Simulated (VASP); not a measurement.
# InAs (P6_3mc) in VASP: a series of runs, part 2 of 3

VASP 6.6.1.

### Step 4. Electric field gradients, LDA

Input file INCAR:

```
SYSTEM = InAs
ALGO = Normal ; EDIFF = 1E-8
ENCUT = 520 ; GGA = CA
ISIF = 2 ; ISMEAR = 0
LASPH = .True. ; LCHARG = .False.
LEFG = .True. ; LREAL = .False.
LWAVE = .False. ; NELM = 100
PREC = Accurate ; SIGMA = 0.02
```

Input file KPOINTS:

```
k-points
0
Gamma
  7 7 4
  0 0 0
```

Input file POSCAR:

```
InAs
1.0
    4.3113997005      0.0000000000      0.0000000000
   -2.1556998503      3.7337816665      0.0000000000
    0.0000000000      0.0000000000      7.0887855800
In As
2 2
Direct
    0.3333333333      0.6666666667      0.0005881400
    0.6666666667      0.3333333333      0.5005881400
    0.3333333333      0.6666666667      0.3749118600
    0.6666666667      0.3333333333      0.8749118600
```

Potentials or basis: VASP PAW LDA potentials, release 64 (In_d, As).

Launch:

```bash
cat potpaw_LDA.64/In_d/POTCAR potpaw_LDA.64/As/POTCAR > POTCAR
mpirun -np 1 vasp_std > vasp.out
```

OUTCAR:

```text
SYSTEM = InAs
   EDIFF = 1E-8
   ENCUT = 520
   GGA = CA
   ISIF = 2
   ISMEAR = 0
   LASPH = .True.
   LREAL = .False.
   NELM = 100
   PREC = Accurate

 ion  position               nearest neighbor table
   1  0.333  0.667  0.001-   4 2.64   4 2.64   4 2.64   3 2.65
   2  0.667  0.333  0.501-   3 2.64   3 2.64   3 2.64   4 2.65
   3  0.333  0.667  0.375-   2 2.64   2 2.64   2 2.64   1 2.65
   4  0.667  0.333  0.875-   1 2.64   1 2.64   1 2.64   2 2.65

  LATTYP: Found a hexagonal cell.
 ALAT       =     4.3113997005
 C/A-ratio  =     1.6441958697

  Lattice vectors:

 A1 = (   4.3113997005,   0.0000000000,   0.0000000000)
[... 826 lines left out ...]
 ion       V_xx      V_yy      V_zz      V_xy      V_xz      V_yz
---------------------------------------------------------------------
   1      -2.309    -2.306     4.615     0.002    -0.000     0.000
   2      -2.309    -2.306     4.615     0.002     0.000    -0.000
   3      -3.297    -3.297     6.593    -0.000    -0.000     0.000
   4      -3.297    -3.297     6.593    -0.000     0.000    -0.000
---------------------------------------------------------------------

 Electric field gradients after diagonalization (V/A^2)
 (convention: |V_zz| > |V_xx| > |V_yy|)
----------------------------------------------------------------------
 ion       V_xx      V_yy      V_zz     asymmetry (V_yy - V_xx)/ V_zz
----------------------------------------------------------------------
   1      -2.310    -2.305     4.615       0.001
   2      -2.310    -2.305     4.615       0.001
   3      -3.297    -3.297     6.593       0.000
   4      -3.297    -3.297     6.593       0.000
----------------------------------------------------------------------

           NMR quadrupolar parameters

 Cq : quadrupolar parameter    Cq=e*Q*V_zz/h
 eta: asymmetry parameters     (V_yy - V_xx)/ V_zz
 Q  : nuclear electric quadrupole moment in mb (millibarn)
----------------------------------------------------------------------
 ion       Cq(MHz)       eta       Q (mb)
----------------------------------------------------------------------
   1       0.011       0.001       1.000
   2       0.011       0.001       1.000
   3       0.016       0.000       1.000
   4       0.016       0.000       1.000
----------------------------------------------------------------------
```

OSZICAR:

```text
N       E                     dE             d eps       ncg     rms          rms(c)
DAV:   1     0.297050357041E+03    0.29705E+03   -0.16874E+04  1056   0.181E+03
DAV:   2     0.119180315470E+02   -0.28513E+03   -0.28025E+03  1074   0.412E+02
DAV:   3    -0.174458916392E+02   -0.29364E+02   -0.28766E+02  1320   0.149E+02
DAV:   4    -0.185514380573E+02   -0.11055E+01   -0.11033E+01  1206   0.319E+01
DAV:   5    -0.185985904079E+02   -0.47152E-01   -0.47144E-01  1572   0.609E+00    0.651E+00
DAV:   6    -0.180619351127E+02    0.53666E+00   -0.10833E+00  1434   0.145E+01    0.344E+00
DAV:   7    -0.179957961139E+02    0.66139E-01   -0.43851E-01  1674   0.451E+00    0.809E-01
DAV:   8    -0.179879255826E+02    0.78705E-02   -0.51114E-02  1564   0.283E+00    0.442E-01
DAV:   9    -0.179872529985E+02    0.67258E-03   -0.34583E-03  1646   0.803E-01    0.208E-01
DAV:  10    -0.179872407029E+02    0.12296E-04   -0.60780E-04  1616   0.258E-01    0.730E-02
DAV:  11    -0.179872365751E+02    0.41279E-05   -0.25451E-04  1456   0.243E-01    0.322E-02
DAV:  12    -0.179872333262E+02    0.32489E-05   -0.14843E-05  1526   0.379E-02    0.133E-02
DAV:  13    -0.179872332557E+02    0.70541E-07   -0.41157E-06  1686   0.125E-02    0.356E-03
DAV:  14    -0.179872332974E+02   -0.41733E-07   -0.17987E-07  1268   0.384E-03    0.302E-03
DAV:  15    -0.179872332951E+02    0.23183E-08   -0.58531E-09   868   0.688E-04
   1 F= -.17987233E+02 E0= -.17987176E+02  d E =-.115141E-03
```

stdout:

```text
POSCAR found type information on POSCAR InAs
 POSCAR found :  2 types and       4 ions
 scaLAPACK will be used
 LDA part: xc-table for (Slater(with rela. corr.)+CA(PZ))
 , standard interpolation
 POSCAR, INCAR and KPOINTS ok, starting setup
 FFT: planning ... GRIDC
 FFT: planning ... GRID_SOFT
 FFT: planning ... GRID
 WAVECAR not read
 entering main loop
ion   1

ion   2

ion   3

ion   4
```

It took 32 s on 1 thread of Intel Xeon 6975P-C (Granite Rapids), shared host; peak memory 0.22 GiB.

Results:

| Property | Result |
| --- | --- |
| Free energy | -17.9872 eV |
| Pressure | -2.2 GPa |
| Band gap on the k mesh | none (metal or under the smearing width) |

Electric field gradients, principal values (V/Å²):
| atom | Vxx | Vyy | Vzz |
| --- | --- | --- | --- |
| 1 In | -2.305 | -2.310 | 4.615 |
| 2 In | -2.305 | -2.310 | 4.615 |
| 3 As | -3.297 | -3.297 | 6.593 |
| 4 As | -3.297 | -3.297 | 6.593 |

Caveat: this crystal is a semiconductor, whose small gap the functional closes, so the metal is an error of the method.

### Step 5. Core levels, LDA

Input file INCAR:

```
  PREC = Accurate
  ENCUT = 520
  EDIFF = 1E-7
  ISMEAR = 0
  SIGMA = 0.02
  LREAL = False
  LASPH = True
  NELM = 60
  ALGO = Fast
  ISIF = 2
  LWAVE = False
  LCHARG = False
  GGA = CA
  ICORELEVEL = 1
```

Input file KPOINTS:

```
Automatic mesh
0
Gamma
  7 7 4
```

POSCAR is that of step 4.

Potentials or basis: VASP PAW LDA potentials, release 64 (In_d, As).

Launch:

```bash
cat potpaw_LDA.64/In_d/POTCAR potpaw_LDA.64/As/POTCAR > POTCAR
mpirun -np 1 vasp_std > vasp.out
```

OUTCAR:

```text
PREC = Accurate
   ENCUT = 520
   EDIFF = 1E-7
   ISMEAR = 0
   LREAL = False
   LASPH = True
   NELM = 60
   ISIF = 2
   GGA = CA

 ion  position               nearest neighbor table
   1  0.333  0.667  0.001-   4 2.64   4 2.64   4 2.64   3 2.65
   2  0.667  0.333  0.501-   3 2.64   3 2.64   3 2.64   4 2.65
   3  0.333  0.667  0.375-   2 2.64   2 2.64   2 2.64   1 2.65
   4  0.667  0.333  0.875-   1 2.64   1 2.64   1 2.64   2 2.65

  LATTYP: Found a hexagonal cell.
 ALAT       =     4.3113997005
 C/A-ratio  =     1.6441958697

  Lattice vectors:

 A1 = (   4.3113997005,   0.0000000000,   0.0000000000)
 A2 = (  -2.1556998503,   3.7337816665,   0.0000000000)
 A3 = (   0.0000000000,   0.0000000000,   7.0887855800)

Analysis of symmetry for initial positions (statically):
=====================================================================
 Subroutine PRICEL returns:
 Original cell was already a primitive cell.

 Routine SETGRP: Setting up the symmetry group for a
 hexagonal supercell.

 Subroutine GETGRP returns: Found 12 space group operations
 (whereof  6 operations were pure point group operations)
 out of a pool of 24 trial point group operations.

The static configuration has the point symmetry C_3v.
 The point group associated with its full space group is C_6v.

Analysis of symmetry for dynamics (positions and initial velocities):
=====================================================================
 Subroutine PRICEL returns:
 Original cell was already a primitive cell.

 Routine SETGRP: Setting up the symmetry group for a
 hexagonal supercell.

 Subroutine GETGRP returns: Found 12 space group operations
 (whereof  6 operations were pure point group operations)
 out of a pool of 24 trial point group operations.

The dynamic configuration has the point symmetry C_3v.
 The point group associated with its full space group is C_6v.

[... 133 lines left out ...]
 RMM-DIIS sequential band-by-band and
 Gauss-broadening in eV      SIGMA  =   0.02
  energy-cutoff  :      520.00
  volume of cell :      114.11
 maximum number of plane-waves:      3091
   NGX = 17   NGY = 17   NGZ = 27

 number of electron      36.0000008 magnetization

 Free energy of the ion-electron system (eV)
  ---------------------------------------------------
  ext. energy  EPLUGINS =         0.00000000
  ---------------------------------------------------
  free energy    TOTEN  =       -17.98723372 eV

  energy without entropy =      -17.98711858  energy(sigma->0) =      -17.98717615

 the core state eigenenergies are
   1-  1s -27581.0896  2s  -4127.7036  2p  -3710.0204  3s   -776.0688  3p   -638.7224
       3d   -424.0621  4s   -110.4268  4p    -69.2744
   2-  1s -27581.0896  2s  -4127.7036  2p  -3710.0204  3s   -776.0688  3p   -638.7224
       3d   -424.0621  4s   -110.4268  4p    -69.2744
   3-  1s -11648.8043  2s  -1470.2878  2p  -1290.5660  3s   -178.9473  3p   -123.1745
       3d    -30.9147
   4-  1s -11648.8043  2s  -1470.2878  2p  -1290.5660  3s   -178.9473  3p   -123.1745
       3d    -30.9147

 E-fermi :   4.0711     XC(G=0):  -9.2722

 val. band max:        4.0711102993   @ k =   0.0000   0.0000   0.0000
 cond. band min:       4.0711104667   @ k =   0.0000   0.0000   0.0000
 fundamental gap:      0.0000001674
 Fermi energy:         4.0711103830

 k-point     1 :       0.0000    0.0000    0.0000
  band No.  band energies     occupation
      1     -10.3896      2.00000
      2     -10.2770      2.00000
      3     -10.2726      2.00000
      4     -10.2726      2.00000
      5     -10.2546      2.00000
      6     -10.2546      2.00000
[... 267 lines left out ...]
 k-point    12 :       0.4286    0.0000    0.2500
  band No.  band energies     occupation
      1     -10.4306      2.00000
      2     -10.3953      2.00000
      3     -10.2454      2.00000
      4     -10.2410      2.00000
      5     -10.2199      2.00000
      6     -10.2177      2.00000

------------------------ aborting loop because EDIFF is reached ----------------------------------------

  FORCE on cell =-STRESS in cart. coord.  units (eV):
  Direction    XX          YY          ZZ          XY          YZ          ZX
  --------------------------------------------------------------------------------------
  -------------------------------------------------------------------------------------
  Total       -1.5222848     -1.5222848     -1.5740186      0.0000000      0.0000000      0.0000000
  in kB      -21.3730959    -21.3730959    -22.0994463      0.0000000      0.0000000      0.0000000
  external PRESSURE =     -21.6152127 kB  Pullay stress =       0.0000000 kB

 VOLUME and BASIS-vectors are now :
 -----------------------------------------------------------------------------
  energy-cutoff  :      520.00
  volume of cell :      114.11
      direct lattice vectors                 reciprocal lattice vectors
     4.311399700  0.000000000  0.000000000     0.231943236  0.133912490  0.000000000
    -2.155699850  3.733781667  0.000000000     0.000000000  0.267824980  0.000000000
     0.000000000  0.000000000  7.088785580     0.000000000  0.000000000  0.141067887

 POSITION                                       TOTAL-FORCE (eV/Angst)
 -----------------------------------------------------------------------------------
     -0.00000      2.48919      0.00417         0.000000      0.000000      0.000599
      2.15570      1.24459      3.54856        -0.000000      0.000000      0.000599
     -0.00000      2.48919      2.65767        -0.000000      0.000000     -0.000599
      2.15570      1.24459      6.20206         0.000000      0.000000     -0.000599
 -----------------------------------------------------------------------------------
    total drift:                               -0.000000      0.000000      0.000336

  FREE ENERGIE OF THE ION-ELECTRON SYSTEM (eV)
  ---------------------------------------------------
  free  energy   TOTEN  =       -17.9872337206 eV

  energy  without entropy=      -17.9871185799  energy(sigma->0) =      -17.98717615
```

OSZICAR:

```text
N       E                     dE             d eps       ncg     rms          rms(c)
DAV:   1     0.297050357041E+03    0.29705E+03   -0.16874E+04  1056   0.181E+03
DAV:   2     0.119180315470E+02   -0.28513E+03   -0.28025E+03  1074   0.412E+02
DAV:   3    -0.174458916392E+02   -0.29364E+02   -0.28766E+02  1320   0.149E+02
DAV:   4    -0.185514380573E+02   -0.11055E+01   -0.11033E+01  1206   0.319E+01
DAV:   5    -0.185985904079E+02   -0.47152E-01   -0.47144E-01  1572   0.609E+00    0.651E+00
RMM:   6    -0.180561426437E+02    0.54245E+00   -0.93255E-01  1176   0.741E+00    0.348E+00
RMM:   7    -0.180011646237E+02    0.54978E-01   -0.80529E-01  1256   0.375E+00    0.918E-01
RMM:   8    -0.179863518645E+02    0.14813E-01   -0.95901E-02  1258   0.392E+00    0.257E-01
RMM:   9    -0.179864398977E+02   -0.88033E-04   -0.20339E-02  1397   0.148E+00    0.195E-01
RMM:  10    -0.179871718849E+02   -0.73199E-03   -0.76962E-03  1561   0.791E-01    0.115E-01
RMM:  11    -0.179872143338E+02   -0.42449E-04   -0.13467E-03  1423   0.344E-01    0.163E-01
RMM:  12    -0.179872352759E+02   -0.20942E-04   -0.58205E-04  1572   0.195E-01    0.587E-02
RMM:  13    -0.179872475807E+02   -0.12305E-04   -0.13408E-04  1779   0.788E-02    0.113E-01
RMM:  14    -0.179872418850E+02    0.56956E-05   -0.19255E-05  1600   0.257E-02    0.118E-01
RMM:  15    -0.179872343734E+02    0.75116E-05   -0.20385E-05  1309   0.229E-02    0.943E-02
RMM:  16    -0.179872335366E+02    0.83680E-06   -0.71167E-06  1483   0.134E-02    0.745E-02
RMM:  17    -0.179872337641E+02   -0.22749E-06   -0.91056E-07  1091   0.704E-03    0.712E-02
RMM:  18    -0.179872337206E+02    0.43537E-07   -0.27217E-07   812   0.392E-03
   1 F= -.17987234E+02 E0= -.17987176E+02  d E =-.115141E-03
```

Run time: 28 s. Hardware: 1 thread of Intel Xeon 6975P-C (Granite Rapids), shared host; peak memory 0.21 GiB.

Results:

| Quantity | Value |
| --- | --- |
| Free energy | -17.9872 eV |
| Pressure | -2.2 GPa |
| Band gap on the k mesh | none (metal or under the smearing width) |

Core levels (eV, on the scale of the bands):
```csv
atom,levels
1 In,"1s -27581.1, 2s -4127.7, 2p -3710.0, 3s -776.1, 3p -638.7, 3d -424.1, 4s -110.4, 4p -69.3"
2 In,"1s -27581.1, 2s -4127.7, 2p -3710.0, 3s -776.1, 3p -638.7, 3d -424.1, 4s -110.4, 4p -69.3"
3 As,"1s -11648.8, 2s -1470.3, 2p -1290.6, 3s -178.9, 3p -123.2, 3d -30.9"
4 As,"1s -11648.8, 2s -1470.3, 2p -1290.6, 3s -178.9, 3p -123.2, 3d -30.9"
```

Caveat: this crystal is a semiconductor, whose small gap the functional closes, so the metal is an error of the method.

(Continued in part 3 of 3.)
